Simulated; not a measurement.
# What settings do to one calculation: Sn started on a Si site in chalcopyrite CdSiP2, 16 atoms, charge 0

unnamed code (PAW, plane waves), atoms fixed. The base input:

```yaml
crystal:
  lattice:
    - [5.644728, -0.000031, -0.000014]
    - [-0.000031, 5.644728, -0.000014]
    - [-0.000025, -0.000025, 10.500629]
  atoms:
    - { symbol: Cd, position: [0.979265, 0.002807, 0.009200] }
    - { symbol: Cd, position: [0.993236, 0.526680, 0.241776] }
    - { symbol: Cd, position: [0.510554, 0.018369, 0.751457] }
    - { symbol: Cd, position: [0.497711, 0.499310, 0.502766] }
    - { symbol: Si, position: [0.998486, 0.992803, 0.486160] }
    - { symbol: Si, position: [0.483729, 0.494802, 0.012191] }
    - { symbol: Si, position: [0.001264, 0.508890, 0.751165] }
    - { symbol: Sn, position: [0.510031, 0.007010, 0.241641] }
    - { symbol: P, position: [0.292052, 0.263910, 0.122421] }
    - { symbol: P, position: [0.183356, 0.250977, 0.623269] }
    - { symbol: P, position: [0.703931, 0.728372, 0.110672] }
    - { symbol: P, position: [0.739924, 0.202057, 0.378342] }
    - { symbol: P, position: [0.239019, 0.789239, 0.385376] }
    - { symbol: P, position: [0.234075, 0.705510, 0.875473] }
    - { symbol: P, position: [0.805448, 0.758594, 0.615096] }
    - { symbol: P, position: [0.753081, 0.292640, 0.883280] }
kpoints:
  mp_grid: { grid: [2, 2, 2], shift: [0.5, 0.5, 0.5] }
hamiltonian:
  xc: pbesol
scf:
  occupations: { method: fermi_dirac, width: 0.01 }
output:
  forces: true
  eigenvalues: true
  stress: true
  populations: true
```

Command:

```sh
dft run in.yaml --threads 8 --pin off --max-ram 13300MiB --runs-dir r --events-out ev --progress --plain
```

It converged in 8 iterations and 2.3 s of wall time on 8 threads of a Platinum 8375C processor, on a host shared with other runs; peak host memory 0.93 GiB; largest force component 3.91 eV/Å, pressure 6.58 GPa. The cutoff was the default, 420 eV. The base isn't a converged reference: it has few k points, and its atoms are unrelaxed. Each run below changes the keys shown and caps the iterations.

| run | changed | ending | iterations | free energy less the base (meV per atom) | rms change of forces (eV/Å) | change of pressure (GPa) | wall time (s, shared host) |
| --- | --- | --- | --- | --- | --- | --- | --- |
| 1 | mixing beta 0.2, dispersion rvv10, max_iter 70 | refused | – | – | – | – | – |
| 2 | dr2_threshold 0.0001, xc_grid 1 (2 is the default), ecutwfc 350 eV, max_iter 70 | converged | 6 | 5.5 | 0.003 | 0.02 | 1.5 CPU |
| 3 | ecutwfc 350 eV, max_iter 50 | converged | 7 | 5.5 | 0.003 | 0.02 | 1.5 CPU |
| 4 | ecutrho_ratio 6, max_iter 2 | not converged | – | – | – | – | – |
| 5 | width 0.2 eV, max_iter 100, k points a 2×2×2 mesh centred on Γ, total_charge 6 | converged | 13 | other zero | 0.372 | 3.83 | 3.3 CPU |
| 6 | xc_grid 1 (2 is the default), mixing beta 1.5, max_iter 100 | refused | – | – | – | – | – |
| 7 | xc r2scan, max_iter 70 | converged | 8 | other zero | 0.124 | 1.59 | 6.1 CPU |
| 8 | n_extra_bands 1, mixing beta 1.0, max_iter 60 | converged | 8 | 0.0 | 0.000 | 0.00 | 1.7 CPU |

«Other zero»: another functional, charge or dispersion term moves the zero of energy, so the difference says nothing of accuracy.

Question: Which changes leave the result alone, and which of the same physical model moves the forces most?

Answer: The forces move by under 0.002 eV/Å in run 8. Among the runs with the same functional, charge and dispersion term, none moves them by over 0.01 eV/Å.

Question: Why did some runs give no result?

Answer: - run 1: inconsistent input (hamiltonian.dispersion, hamiltonian.xc): `dispersion: rvv10` has no transferable b for PBE exchange — Sabatini et al. (2013) fitted b=6.3 to rPW86, and the PBE refits of Peng & Perdew (2017) are task-dependent (b=6.6 S22 / b=10.0 layered). …
- run 4: did not converge after 2 iterations: dr2 = 1.58e-2 (threshold 1.00e-7), under the density mixer `msr1`, which `scf.mixing.algorithm: auto` chose by the deck's other keys (type `scf.mixing.algorithm: msr1` to keep it);
- run 6: invalid value for `scf.mixing.beta`: must be finite and in (0, 1]; got 1.5

Hardware used for the timed runs behind this: 8 threads of Intel Xeon Platinum 8375C. The machines were shared with other jobs. The program was a development build.
